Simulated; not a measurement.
RbTi2P3O12, one structure, two calculations

Cell: a Materials Project structure (computed, not necessarily an observed phase).

Space group R-3c:H (No. 167); a = 8.4390, c = 23.8032 Å, γ = 120.00°.

```
site  Wyckoff  site symmetry       x       y       z
  Rb       6b            -3.  0.0000  0.0000  0.0000
  Ti      12c             3.  0.0000  0.0000  0.8492
   P      18e             .2  0.6132  0.9465  0.4167
 O13      36f              1  0.1847  0.7290  0.4676
 O25      36f              1  0.3644  0.8675  0.5652
```

One atom of each set is listed; the run and its k-mesh use a cell of 36 atoms with edges of 9.31, 9.31, 9.31 Å.

First run. All values are calculated (DFT, PBE, plane waves and PAW, scalar-relativistic, 420 eV cutoff, Γ-centred 3×3×3 k-points, Fermi–Dirac smearing 0.02 eV), not measured.

```json
{"site": "Rb", "V_zz (10²¹ V/m²)": "-7.25", "η": "0.00"}
{"site": "Ti", "V_zz (10²¹ V/m²)": "-0.63", "η": "0.00"}
{"site": "P", "V_zz (10²¹ V/m²)": "-0.76", "η": "0.97"}
{"site": "O13", "V_zz (10²¹ V/m²)": "9.60", "η": "0.10"}
{"site": "O25", "V_zz (10²¹ V/m²)": "9.99", "η": "0.07"}
```

Second run. The same atoms and settings, except that the functional is r2SCAN and the cutoff is 500 eV.

Question: What does the second run give?

Answer: 

```
site   V_zz     η  change of V_zz
  Rb  -7.83  0.00           -0.58
  Ti  -0.63  0.00            0.00
   P  -0.78  0.83           -0.02
 O13   9.80  0.11           +0.20
 O25  10.26  0.07           +0.27
```

The largest change of V_zz is on Rb, from -7.25 to -7.83. In per cent, |V_zz| changes by +8 on Rb, 0 on Ti, +3 on P, +2 to +3 on O (all sites that start above 0.5).

Without spin–orbit coupling (the program notes it for Rb) the gradients can shift by some per cent, and by up to a factor of two, as the program warns.
For the second run: At this cell the principal stresses reach 5 GPa in size with r2SCAN, which can matter for small gradients. The largest force is 0.3 eV/Å, so the atoms aren't at the calculated equilibrium and relaxing them would move these values.

Of two timed runs behind this (inputs of 36 atoms), the shorter took 36 s of wall time and the longer 70 s, on one thread of Intel Xeon 6975P-C (Granite Rapids). Launch command: `dft run input.yaml --threads 1 --pin off --max-ram 2560MiB --backend cpu --events-out ev --progress --plain --runs-dir out`. The hosts were shared, so the times are rough. The program was a development build.
